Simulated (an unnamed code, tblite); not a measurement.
# Cs$_{2}$WCl$_{6}$ with GFN1-xTB from a Python script

These are simulated results from tblite 0.8.0, not measurements. The cell began as a measured structure and was relaxed with r2SCAN in plane waves (unnamed code). All runs are without spin polarisation.

Space group Fm-3m (No. 225), cubic; a = 10.302 Å in the conventional setting, 30.37 Å³ an atom. Around Cs lie 12 Cl at 3.65 Å; around W lie 6 Cl at 2.38 Å; around Cl lie 1 W at 2.38 Å and 4 Cs at 3.65 Å.

tblite solves periodic systems at the zone centre alone, so the script builds a cluster of 1×1×1 conventional cells (36 atoms), which folds in a coarse mesh of k points.

The script, run.py:

```python
import json
from ase import Atoms
from ase.build import make_supercell
from ase.units import Bohr, GPa, Hartree
from tblite.interface import Calculator

atoms = Atoms(['Cs', 'Cs', 'W', 'Cl', 'Cl', 'Cl', 'Cl', 'Cl', 'Cl'],
              cell=[[0.0, 5.15098344, 5.15098344], [5.15098344, 0.0, 5.15098344], [5.15098344, 5.15098344, 0.0]],
              scaled_positions=[[0.25, 0.25, 0.25], [0.75, 0.75, 0.75], [0.0, 0.0, 0.0], [0.230911619, 0.769088381, 0.769088381], [0.769088381, 0.230911619, 0.769088381], [0.769088381, 0.230911619, 0.230911619], [0.230911619, 0.769088381, 0.230911619], [0.769088381, 0.769088381, 0.230911619], [0.230911619, 0.230911619, 0.769088381]],
              pbc=True)
cluster = make_supercell(atoms, [[-1, 1, 1], [1, -1, 1], [1, 1, -1]])
calc = Calculator('GFN1-xTB', cluster.numbers, cluster.positions / Bohr, lattice=cluster.cell[:] / Bohr, periodic=cluster.pbc)
calc.set('temperature', 0.02 / Hartree)
calc.set('max-iter', 150)
res = calc.singlepoint()
levels = res.get('orbital-energies') * Hartree
nv = round(res.get('orbital-occupations').sum() / 2)
cells = len(cluster) // len(atoms)
out = {'energy_per_cell': res.get('energy') * Hartree / cells, 'homo': levels[nv - 1], 'lumo': levels[nv],
       'stress': (-res.get('virial') * Hartree / cluster.get_volume() / GPa).tolist(), 'charges': res.get('charges')[:len(atoms)].tolist(), 'electrons': 2 * nv / cells}
json.dump(out, open('results.json', 'w'))
for key, value in out.items():
    print(key, value)
```

Command: `python run.py`.

Output:

```
------------------------------------------------------------
  cycle        total energy    energy error   density error
------------------------------------------------------------
      1     -115.6497003133  -1.1556268E+02   5.9678475E-01
      2     -115.7216082356  -7.1907922E-02   3.2814616E-01
      3     -113.7471613999   1.9744468E+00   2.3037026E-01
      4     -105.5099573937   8.2372040E+00   4.3010222E-01
      5     -106.2023368132  -6.9237942E-01   1.6772816E-01
      6     -115.5252723602  -9.3229355E+00   1.3468776E-01
      7     -115.6063621007  -8.1089741E-02   1.1667827E-01
      8     -115.6585113894  -5.2149289E-02   7.5687068E-02
      9     -115.7225600089  -6.4048619E-02   2.8060574E-02
     10     -115.6168016341   1.0575837E-01   1.0788170E-01
     11     -115.6619297300  -4.5128096E-02   8.3441741E-02
     12     -115.7295957053  -6.7665975E-02   8.8705971E-03
     13     -115.7255150546   4.0806507E-03   2.4580566E-02
     14     -115.7287457764  -3.2307218E-03   1.3296987E-02
     15     -115.7307365291  -1.9907527E-03   2.8117671E-03
     16     -115.7307824224  -4.5893294E-05   1.3807457E-03
     17     -115.7307996867  -1.7264353E-05   1.1345196E-03
     18     -115.7308204448  -2.0758023E-05   7.4509940E-04
     19     -115.7308372386  -1.6793871E-05   5.4154795E-04
     20     -115.7308450298  -7.7911992E-06   2.0824893E-04
     21     -115.7308453182  -2.8837690E-07   9.2931737E-05
     22     -115.7308454283  -1.1012918E-07   1.8368486E-05
------------------------------------------------------------

energy_per_cell -787.2991774691461
homo 24.672969541468948
lumo 24.672969543399976
stress [[-1.1059394435347873, -7.715889033922381e-05, -7.715888353778216e-05], [-7.715889033921426e-05, -1.1059394448938131, -7.715887824335384e-05], [-7.715888353776557e-05, -7.715887824336637e-05, -1.105939487946445]]
charges [0.8249477277192815, 0.8218872463195372, 1.0489875894853133, -0.44916888737760746, -0.44916885526528044, -0.4492186613548938, -0.44921862923265277, -0.4491688044830687, -0.44921857844052177]
electrons 50.0
```

The cycle table is in hartree for the whole cluster, and the lines after it are in eV (the energy for one cell). The printed stress is in GPa and positive in compression, and the pressure is its mean diagonal.

GFN1-xTB gives no gap at the points read. On the same cell, plane-wave PBE (unnamed code, 4×4×4 k points and the special points) gives no gap (an overlap of 0.11 eV at the points read) and r2SCAN no gap (an overlap of 0.11 eV at the points read); on shared hosts these took about 13 and 46 core-seconds on the 9-atom cell. Spin-orbit coupling, left out in all these runs, can cut or reorder the gap by tenths of an eV, up to about 1 eV with Pb or Bi.

The same script was run on cells scaled at fixed shape and fractional coordinates:

| volume (Å³/atom) | energy (meV/atom) | pressure (GPa, positive in compression) | gap (eV) |
| --- | --- | --- | --- |
| 26.73 | 25.6 | 3.91 | 0.00 |
| 28.55 | -1.3 | 0.99 | 0.00 |
| 30.37 | 0.0 | -1.11 | 0.00 |
| 32.19 | 21.6 | -2.62 | 0.00 |
| 34.02 | 54.0 | -3.74 | 0.00 |

A Birch-Murnaghan fit puts the minimum at 29.27 Å³/atom, 3.6 % below the given cell, with a bulk modulus of 34.2 GPa at fixed shape.

xTB was fitted mostly to molecules, and a small cluster samples few k points, so gaps, pressures and kinks along a curve can be far from a solid's.

Spin-orbit coupling is left out, which matters wherever the heavy atoms make up the band edges.
